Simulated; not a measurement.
**Zr2Ni**

```
Zr Ni
1.0
    -3.23850    3.23850    2.62050
     3.23850   -3.23850    2.62050
     3.23850    3.23850   -2.62050
Zr Ni
4 2
Cartesian
  4.2936 1.0551 0.0000
  2.1834 1.0551 2.6205
  -1.0551 2.1834 2.6205
  1.0551 2.1834 0.0000
  0.0000 0.0000 3.9307
  0.0000 0.0000 1.3102
```

Atom numbers follow the list: Zr1, Zr2, Zr3, Zr4, Ni5, Ni6.

The conventional cell has a = 6.477 Å, b = 6.477 Å, c = 5.241 Å, α = 90.00°, β = 90.00°, γ = 90.00°. Zr (atom 1) has 4 Ni at 2.76 Å and 3 Zr at 2.98 to 3.07 Å as nearest neighbours. Around Ni (atom 5) lie 2 Ni at 2.62 Å and 8 Zr at 2.76 Å.

The cell is COD entry 2310220, as deposited and not checked against the literature; nothing was relaxed.

All numbers are computed: DFT, PBE, all-electron LAPW, scalar-relativistic; DFT, PBE, PAW with the program's default frozen-core files, scalar-relativistic.

For LAPW: a Γ-centred 7×7×6 k mesh, Fermi–Dirac smearing of 0.05 eV, basis error target 0.5 meV/atom, spin-polarised from start moments Ni5 1.5, Ni6 1.5 μB (the moments died away, and the run ended non-magnetic); this mesh doesn't keep the crystal's whole symmetry, which leaves small spurious terms. PAW takes a cutoff of 420 eV at this cell. The runs share mesh, smearing and spin set-up. Values come from LAPW unless marked.

| Item | Value |
| --- | --- |
| Pressure at this cell | 0.90 GPa |
| Band gap | none at this level of theory (metallic, semimetallic, or a small gap that the functional closes) |
| Stress xx, yy, zz (compression positive) | 1.08, 1.08, 0.55 GPa |
| Largest force | 0.034 eV/Å on Zr1 |
| Density of states at the Fermi level (0.2 eV bin) | 6.24 states/eV per cell |
| Löwdin charges (with 0.59 e of the cell spilling out of the atomic basis, so their sizes and signs hang on that basis) | Zr1 -0.02, Ni5 0.34 e |
| Bader charges (from the PAW run) | Zr1 +0.66, Ni5 -1.31 e |
| Volume per atom | 123.6 bohr³ |

Timing: of two timed runs behind this (inputs of 6 atoms), the shorter took 57 s of wall time and the longer 5.3 min, on 2 threads (processor not recorded). The program was a development build.
